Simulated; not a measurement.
Method: PBE with spin–orbit coupling; two-component spinors; PAW, 420 eV, 6×6×10 k-mesh, Gaussian smearing of 0.05 eV. The datasets are the program's generated set soft_2.

The calculation on FeX2, where X is one element, gave:

```yaml
Space_group: Pnnm (No. 58)
Conventional_cell: a = 5.302 Å, b = 5.988 Å, c = 2.888 Å, α = 90.00°, β = 90.00°, γ = 90.00°
Volume: 15.28 Å³/atom
Band_gap: 0.27 eV
Smallest_direct_gap: 0.49 eV
Magnetic_state: non-magnetic (the starting moments died out)
Site_spin_moments: none
Formation_energy_from_the_elements_0_K_uncorrected: -0.26 eV/atom
```

Spin axis [001].

Sites: Fe on 2a, X on 4g.

**Question.** Which element is X?
A. Ga
B. Br
C. As
D. Ge

**Answer.** C. X is As, so the compound is FeAs2.

The chain of runs began from a cell as deposited in COD, expanded in volume.

The starting moments died out; a magnetic state reached from other starts isn't excluded.

The run behind this (6 atoms in its input, 2 SCF iterations) took 8.4 min of wall time on 4 threads of Arm Neoverse V2, with a peak memory of 3.4 GiB. The host was shared with other jobs. The program was a development build.
